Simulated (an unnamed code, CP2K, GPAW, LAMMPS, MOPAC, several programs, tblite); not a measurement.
**What each method gives for CdTe (F-43m)**

CdTe (started from an entry of an open crystallographic database), relaxed with r2SCAN in the unnamed code, was computed with several methods. Space group F-43m (No. 216), cubic; a = 6.560 Å in the conventional setting, 35.28 Å³ an atom. Cd has 4 Te at 2.84 Å; Te has 4 Cd at 2.84 Å. Calculated for a static, non-magnetic cell.

```cif
data_structure
_symmetry_space_group_name_H-M 'P 1'
_symmetry_Int_Tables_number 1
_cell_length_a 4.6385
_cell_length_b 4.6385
_cell_length_c 4.6385
_cell_angle_alpha 60.000
_cell_angle_beta 60.000
_cell_angle_gamma 60.000
_cell_volume 70.57
loop_
_atom_site_label
_atom_site_type_symbol
_atom_site_fract_x
_atom_site_fract_y
_atom_site_fract_z
_atom_site_occupancy
Cd1 Cd 0.00000 0.00000 0.00000 1
Te1 Te 0.25000 0.25000 0.25000 1
```

Gaps and times are for a single point on this cell; volume and bulk modulus come from each method's own relaxation or energy curve at fixed shape. Times are rough, from shared hosts (Arm Neoverse V1), and each method has its own mesh and cell size. A dagger marks a closed or tiny gap in a crystal that DFT finds insulating: a failure of the method or a wrong SCF state. PM6 (MOPAC): levels, charges or heat of formation failed a check of plausibility, so no values are given. PM6 (MOPAC), PM7 (MOPAC), GFN1-xTB (tblite), GFN2-xTB (tblite) treat a cluster of cells at its zone centre, which samples few k points: where these miss a band edge, the gap comes out too large for that reason alone. Gaps from k meshes are read at a limited set of points (mesh, symmetry points, PBE's band edges), so each method's own least gap may be somewhat smaller. Force fields have no electrons; where one was fitted to this phase, its volume and modulus reflect the fit. xTB and the PM methods were fitted mostly to molecules, and can miss a solid's gap by electronvolts. Minimal bases can be far off for gaps. GLLB-SC's gap includes the derivative discontinuity. d marks a direct gap, i an indirect one (no mark: not told apart).

| method | kind | gap (eV) | own volume (Å³/atom) | bulk modulus (GPa) | atoms computed | processor time |
| --- | --- | --- | --- | --- | --- | --- |
| CdTeZnSeHgS0.sw (LAMMPS) | force field | – | 33.98 | 43 | 2 | – |
| CdTe.bop.table (LAMMPS) | force field | – | 39.81 | 37 | 2 | – |
| CdTeSe.bop.table (LAMMPS) | force field | – | 34.09 | 37 | 2 | – |
| light PBE (260 eV and a coarse mesh) | light plane-wave | 0.63 d | – | – | 2 | 1.3 s |
| PM6 (MOPAC) | semi-empirical | – | – | – | 64 | – |
| PM7 (MOPAC) | semi-empirical | 5.53 | 32.12 | 148 | 64 | – |
| GFN1-xTB (tblite) | tight binding | 0.00† | – | – | 64 | – |
| PBE | semilocal | 0.66 d | 36.23 | 35 | 2 | 3.5 s |
| GFN2-xTB (tblite) | tight binding | 2.27 | 37.48 | 31 | 64 | – |
| PBE/single zeta (GPAW) | small basis | 0.72 d | – | – | 2 | – |
| PBE/SZV (CP2K) | small basis | 1.01 d | 37.95 | 36 | 2 | – |
| r2SCAN | semilocal | 1.16 d | 35.28 | 40 | 2 | 8.2 s |
| GLLB-SC (GPAW) | model potential | 1.34 | – | – | 2 | – |
| PBE/DZVP (CP2K) | small basis | 0.73 d | 36.84 | 35 | 2 | – |

Against r2SCAN (1.16 eV) and with closed or daggered gaps left aside, the nearest gap at the points sampled is that of PBE/SZV (CP2K) (-0.15 eV) and the farthest that of PM7 (MOPAC) (+4.37 eV). r2SCAN is only a yardstick of convenience: semilocal gaps usually lie below measured ones, which GLLB-SC and hybrids aim to mend.

Volumes against r2SCAN's: CdTeZnSeHgS0.sw (LAMMPS) -3.7 %, CdTe.bop.table (LAMMPS) +12.8 %, CdTeSe.bop.table (LAMMPS) -3.4 %, PM7 (MOPAC) -9.0 %, PBE +2.7 %, GFN2-xTB (tblite) +6.2 %, PBE/SZV (CP2K) +7.6 %, PBE/DZVP (CP2K) +4.4 %.

No spin-orbit coupling is included; it can move band edges with weight on the heavy atoms by tenths of an eV.
